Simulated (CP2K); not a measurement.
## YSb under changes of volume

One of the cells (29.647 Å³/atom); the others are scaled copies at fixed shape and fractional positions:

```xyz
2
Lattice="4.3770 0.0000 0.0000 2.1885 3.7906 0.0000 2.1885 1.2635 3.5738" Properties=species:S:1:pos:R:3 pbc="T T T"
Sb    0.0000    0.0000    0.0000
Y     4.3770    2.5271    1.7869
```

- Program: CP2K 2026.2
- Functional: LDA
- Potentials or basis: GTH_POTENTIALS Sb GTH-PADE-q5, Y GTH-PADE-q11; DZVP-MOLOPT-PBE-GTH basis
- Density cutoff: 6123 eV
- k mesh: 8 × 8 × 8
- Occupations: fermi-dirac, width 0.05 eV
- Spin: no spin polarisation

```tsv
volume (Å³/atom)	energy over the lowest point (meV/atom)	pressure (GPa)
27.868	0.00	-0.2
28.461	?	?
29.054	11.76	-2.9
29.647	24.56	-4.0
30.240	41.37	-5.0
30.833	61.78	-6.0
31.426	85.41	-6.8
```

Q: What does the run at 28.461 Å³/atom give?

A: Energy over the lowest point 3.41 meV/atom; pressure -1.6 GPa.

Worked out: A Birch-Murnaghan fit of order 3 (a polynomial in V^(-2/3)) to the other rows has its minimum at 27.79 Å³/atom, just outside them, with B0 = V·E''(V) = 71 GPa and B' = 4.0. It gives 3.40 meV/atom at 28.461 Å³/atom, against the run's 3.41, and -dE/dV = -1.6 GPa, against -1.6.

Energies are extrapolated to zero smearing.

Caveats: the basis of atomic orbitals isn't converged, which shifts pressures, moduli and gaps.

Run times: 7 timed runs behind this (LDA single point; inputs of 2 atoms) took 26 to 38 s of wall time each (median 34 s), on 2 threads of Arm Neoverse V2. Launch command: `OMP_NUM_THREADS=2 cp2k.psmp -i ysb_eos.inp -o ysb_eos.out`. The hosts were shared with other jobs, which can slow a run.
